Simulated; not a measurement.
# Ca3PbO: straining the crystal, biaxial strain in the a-b plane

The task here is to estimate one member of a computed series from the others.

Program: an electronic-structure code. Level of theory: DFT PBEsol, scalar-relativistic, plane waves, PAW. These are calculated values, not measurements.

2 further runs of the same task are left out: 2 set aside as unsound or not needed.

## Starting point

Symmetry: Pm-3m, No. 221, cubic system. The conventional cell has a = 4.799 Å, b = 4.799 Å, c = 4.799 Å, α = 90.00°, β = 90.00°, γ = 90.00°. Ca (site symmetry 4/mmm) is surrounded by 2 O at 2.40 Å. Pb (site symmetry m-3m) has 12 Ca at 3.39 Å in its first shell of neighbours. O (site symmetry m-3m) has 6 Ca at 2.40 Å in its first shell of neighbours.

Coordinates:

```cif
data_structure
_symmetry_space_group_name_H-M 'Pm-3m'
_symmetry_Int_Tables_number 221
_cell_length_a 4.7994
_cell_length_b 4.7994
_cell_length_c 4.7994
_cell_angle_alpha 90.000
_cell_angle_beta 90.000
_cell_angle_gamma 90.000
_cell_volume 110.55
loop_
_atom_site_label
_atom_site_type_symbol
_atom_site_symmetry_multiplicity
_atom_site_Wyckoff_symbol
_atom_site_fract_x
_atom_site_fract_y
_atom_site_fract_z
_atom_site_occupancy
Ca1 Ca 3 c 0.00000 0.50000 0.50000 1
Pb1 Pb 1 a 0.00000 0.00000 0.00000 1
O1 O 1 b 0.50000 0.50000 0.50000 1
```

It is the result of an earlier relaxation at this level (volume 22.11 Å³/atom; gap on the mesh: none (metal)).

The unstrained cell was computed beforehand with the same settings: E(σ→0) = -17702.5876 eV for 5 atoms, gap none (metal).

Set-up of the first run:

input.yaml

```yaml
crystal:
  lattice:
    - [4.7514385083, 0.0, 0.0]
    - [0.0, 4.7514385083, 0.0]
    - [0.0, 0.0, 4.8282294337]
  atoms:
    - { symbol: Ca, position: [0.0, 0.5, 0.5] }
    - { symbol: Ca, position: [0.5, 0.0, 0.5] }
    - { symbol: Ca, position: [0.5, 0.5, 0.0] }
    - { symbol: Pb, position: [0.0, 0.0, 0.0] }
    - { symbol: O, position: [0.5, 0.5, 0.5] }
basis:
  ecutwfc: 420
kpoints:
  mp_grid: { grid: [8, 8, 8] }
hamiltonian:
  xc: pbesol
scf:
  occupations: { method: gaussian, width: 0.1 }
output:
  forces: true
  stress: true
  eigenvalues: true
relax:
  adjacent_minimum: "off"
  f_tol: 0.008
  max_steps: 40
  cell: { stress_tol: 0.015, fix: [a, b, gamma] }
```

Run with:

```
$ dft run input.yaml --threads 1 --pin off --max-ram 2560MiB --backend cpu --events-out ev --progress --plain --runs-dir out
```

Steps of the session up to this table: At -1.0 %; The cell strained by +1.0 %; The cell strained by -2.0 %; The cell strained by +2.0 %; Band edges over the zone at +2.0 %; The cell strained by -3.0 %; The cell strained by +3.0 %.

One of the session's tables, all rows but one given; the rest of the session is left out.

Lengths are those of the vectors of the cell that was run; stresses in GPa:

```
strain (%)  ΔE (meV/atom)  a (Å)  b (Å)  c (Å)
      -3.0           17.4  4.655  4.655  4.879
      -2.0            7.5  4.703  4.703  4.851
      -1.0            1.8  4.751  4.751  4.825
      +0.0            0.0  4.799  4.799  4.799
      +1.0            1.7  4.847  4.847  4.775
      +2.0              ?      ?      ?      ?
      +3.0           14.3  4.943  4.943  4.727
```

Estimate the missing values for strain (%) = +2.0.

Worked estimate for «ΔE (meV/atom)». A straight line through the neighbours (1.0, 1.7) and (3.0, 14.3) gives 1.7 + (14.3 − 1.7) × (2.0 − 1.0) / (3.0 − 1.0) = 8.0; a parabola fitted to 3 rows on both sides gives 6.5.

**Answer.** ΔE (meV/atom): 6.6; a (Å): 4.895; b (Å): 4.895; c (Å): 4.751. In «ΔE (meV/atom)» the line misses by +1.4 and the parabola by -0.1.

ΔE is over the unstrained cell. Stress in GPa, positive in compression, on the Cartesian axes of the input. 

To keep in mind: Warnings in the runs' records: band edges overlap.

Time and hardware: 9 timed runs behind this (inputs of 5 atoms) needed 7.7 to 62 s of wall time each (median 46 s), on one thread of Arm Neoverse V1 or Arm Neoverse V2. For example: PBEsol single point, 7.7 s; PBEsol cell relaxation (7 runs), 38 to 62 s each. Each time covers all that its run computed. The hosts were shared, and the program was a development build.
